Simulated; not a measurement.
**MoS2: F interstitial**

All numbers below come from DFT PBE+D3(BJ), scalar-relativistic, plane waves, PAW. Settings: 420 eV cutoff, 2×2×2 k-mesh, shifted by half a step, Gaussian smearing of 0.01 eV, collinear spin in charge 0 alone.

Host crystal, relaxed:

```cif
data_structure
_symmetry_space_group_name_H-M 'P 1'
_symmetry_Int_Tables_number 1
_cell_length_a 3.1495
_cell_length_b 3.1495
_cell_length_c 6.6457
_cell_angle_alpha 90.000
_cell_angle_beta 90.000
_cell_angle_gamma 120.000
_cell_volume 57.09
loop_
_atom_site_label
_atom_site_type_symbol
_atom_site_fract_x
_atom_site_fract_y
_atom_site_fract_z
_atom_site_occupancy
Mo1 Mo 0.00000 0.00000 0.00000 1
S1 S 0.33333 0.66667 0.23576 1
S2 S 0.33333 0.66667 0.76424 1
```

Supercell of 36 atoms, rows in host cell vectors: 0 2 -1; 2 0 -1; -2 -2 -1. Atoms relax at the host's cell, keeping the symmetry that the supercell leaves at the site. The cell is small, so energies carry finite-size errors of tenths of an eV. The host's Kohn–Sham gap is 1.20 eV. Atoms are taken from and returned to the elements' standard states. Charged cells are corrected for image charges with the computed static dielectric tensor (mean 11.0) and aligned with the host's potential at far atoms (alignment terms reach 0.22 eV; the program doubts the alignment in some charges, where it is up to 0.22 eV). No band-filling term is added, and the Fermi level counts from the host's valence band top.

Defect: F interstitial at (0.625, 0.312, 0.143) of the host cell.

Task: What is the formation energy of the neutral defect?

Result: 1.87 eV.

Task: Does the neutral defect carry a moment, and how do its surroundings relax?

Result: It changes the cell's moment by 1.00 μB. The nearest neighbours before are 2 S at 1.87 Å, 1 Mo at 1.95 Å, 1 S at 2.03 Å, 2 Mo at 2.10 Å; after relaxation the atoms near the site are 3 Mo at 2.01 Å, 6 S at 2.50 Å; the largest move is 0.95 Å.

Task: Charges 0, -1 were computed. Which is stable where in the gap?

Result: Among the charges computed the stable one is 0 at the valence band top, changing to -1 at 0.92 eV. Other sites of the defect weren't tried. Levels between neighbouring charges: (0/-1) 0.92 eV.

Wall-clock times, where recorded: PBE+D3(BJ) single point (36 atoms), 5.1 s; PBE+D3(BJ) relaxation (2 runs, 37 atoms), 31 s to 2.7 min each. They ran on 4 threads of AMD EPYC 9R45 (Zen 5). Launch command: `dft run input.yaml --threads 4 --pin off --max-ram 10240MiB --backend cpu --events-out ev --progress --plain --runs-dir out`. The times give a sense of scale, and aren't a controlled comparison. The machines were shared, so the times are rough. The program was a development build.
